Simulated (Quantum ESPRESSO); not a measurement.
This Quantum ESPRESSO 7.5 run on GaN needs a look.

pw.in

```
&CONTROL
  calculation = 'scf'
  prefix = 'pwscf'
  outdir = './tmp'
  pseudo_dir = './pseudo'
  tprnfor = .true.
  tstress = .true.
  disk_io = 'nowf'
/
&SYSTEM
  ibrav = 0
  nat = 2
  ntyp = 2
  ecutwfc = 40
  ecutrho = 240
  nbnd = 15
  input_dft = 'vdw-df'
  occupations = 'smearing'
  smearing = 'gaussian'
  degauss = 0.00367493
  conv_thr = 1d-08
/
&ELECTRONS
  conv_thr = 4d-10
  electron_maxstep = 75
  mixing_beta = 0.5
/
ATOMIC_SPECIES
Ga    69.7230 Ga.LDA_PW-JTH.UPF
N     14.0070 N.LDA_PW-JTH.UPF
CELL_PARAMETERS angstrom
   0.1762338800    2.1539029300    2.1171775100
   2.4553356000    0.1589258100    2.1344855800
   2.4741068700    2.1899822700    0.1401545300
ATOMIC_POSITIONS crystal
Ga     0.9615268000    0.0024705200    0.0485925200
N      0.7884732000    0.7475294800    0.7014074800
K_POINTS automatic
11 11 11 0 0 0
```

Potentials or basis: JTH 2.0 LDA.

Command:

```bash
$ OMP_NUM_THREADS=1 pw.x -in pw.in > pw.out
```

pw.out:

```text
This program is part of the open-source Quantum ESPRESSO suite
     for quantum simulation of materials; please cite
         "P. Giannozzi et al., J. Phys.:Condens. Matter 21 395502 (2009);
         "P. Giannozzi et al., J. Phys.:Condens. Matter 29 465901 (2017);
         "P. Giannozzi et al., J. Chem. Phys. 152 154105 (2020);
     in publications or presentations arising from this work. More details at

 %%%%%%%%%%%%%%%%%%%%%%%%%%%%%%%%%%%%%%%%%%%%%%%%%%%%%%%%%%%%%%%%%%%%%%%%%%%%%%
     Error in routine  read_namelists (1):
      bad line in namelist &system: "  conv_thr = 1d-08" (error could be in the previous line)
 %%%%%%%%%%%%%%%%%%%%%%%%%%%%%%%%%%%%%%%%%%%%%%%%%%%%%%%%%%%%%%%%%%%%%%%%%%%%%%

     stopping ...
```

**Question.** What happened, and what is wrong with the input?

**Answer.** The input was rejected before any iteration. The input holds a flaw that was put in on purpose: key in the wrong namelist (conv_thr = 1e-08).

Cost: the vdW-DF single point behind this (2 atoms in its input) lasted 0.01 s of wall time on one thread of Intel Xeon Platinum 8488C (Sapphire Rapids). The host was shared with other jobs.
